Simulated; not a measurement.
The system is LiCl.

```xyz
2
Lattice="0.0000 2.5648 2.5648 2.5648 0.0000 2.5648 2.5648 2.5648 0.0000" Properties=species:S:1:pos:R:3 pbc="T T T"
Cl    2.5648    2.5648    2.5648
Li    0.0000    0.0000    0.0000
```

Program: an electronic-structure code. Alike in all runs: potentials or basis all-electron LAPW, scalar-relativistic; no spin polarisation; cell as given.

**Question.** Order these runs on this cell by their band gap on the k mesh, lowest first.
A. level r2SCAN; k mesh 9 × 9 × 9; cutoff (eV) 161; smearing fermi-dirac 0.05 eV; basis error allowed 0.001 eV/atom; mesh quality not flagged
B. level LDA; k mesh 9 × 9 × 9; cutoff (eV) 161; smearing gaussian 0.1 eV; basis error allowed 0.001 eV/atom; mesh quality not flagged
C. level PBE; k mesh 5 × 5 × 5; cutoff (eV) 147; smearing fermi-dirac 0.02 eV; basis error allowed 0.002 eV/atom; mesh quality coarse
D. level revPBE; k mesh 9 × 9 × 9; cutoff (eV) 161; smearing fermi-dirac 0.05 eV; basis error allowed 0.001 eV/atom; mesh quality not flagged

**Answer.** B (5.99 eV), C (6.33 eV), D (6.53 eV), A (7.23 eV).

Caveats: some runs use coarse meshes; an odd mesh through Γ misses points on the zone boundary, where band edges often lie (some runs).

Not every run made on this cell is shown here.

Wall time of the runs with 2 atoms in the input: PBE single point, 1 s; LDA single point, 1.7 s; revPBE band structure, 3.5 s; r2SCAN band structure, 5.6 s. They ran on one thread of various Arm Neoverse and Intel Xeon processors. This isn't a like-for-like benchmark. The hosts were shared, and the program was a development build.
